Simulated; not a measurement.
Is this BP structure stable?

It was relaxed at this level from a Materials Project cell.

Method: DFT PBE, scalar-relativistic, plane waves, PAW. Plane waves to 420 eV, a 12×12×6 mesh through Γ for the 4-atom cell and 0.02 eV Gaussian smearing; no spin polarisation.

```cif
data_structure
_symmetry_space_group_name_H-M 'P 1'
_symmetry_Int_Tables_number 1
_cell_length_a 3.1997
_cell_length_b 3.1997
_cell_length_c 5.3055
_cell_angle_alpha 90.000
_cell_angle_beta 90.000
_cell_angle_gamma 120.000
_cell_volume 47.04
loop_
_atom_site_label
_atom_site_type_symbol
_atom_site_fract_x
_atom_site_fract_y
_atom_site_fract_z
_atom_site_occupancy
B1 B 0.66667 0.33333 0.50038 1
B2 B 0.33333 0.66667 0.00038 1
P1 P 0.66667 0.33333 0.87462 1
P2 P 0.33333 0.66667 0.37462 1
```

The zero of energy is the elements' standard structures at the same level; no fitted shifts are applied. The references include black phosphorus.

Q: These tests were run: energy against the elements; phonons on a 3×3×1 q mesh; elastic tensor. What do they show?

A:

| test | result |
| --- | --- |
| energy against the elements | −0.418 eV/atom |
| phonons on a 3×3×1 q mesh | no imaginary mode on the mesh |
| elastic tensor | least eigenvalue 134 GPa |

It fails none of these tests. Competing phases weren't compared here.

The reference form of P is held partly by dispersion forces, which this level lacks. The run for the phonons used a 12×12×6 k mesh. The run for the elastic tensor used a 12×12×6 k mesh.

Wall time of the runs, where recorded: PBE single point (4 atoms), 0.76 s; PBE cell relaxation (4 atoms), 12 s; PBE elastic-constant run (4 atoms), 1.9 min; PBE phonon run, 2.9 min. They ran on one thread of AMD EPYC 9R45 (Zen 5). The times give a sense of scale, and aren't a controlled comparison. The hosts were shared, and the program was a development build.
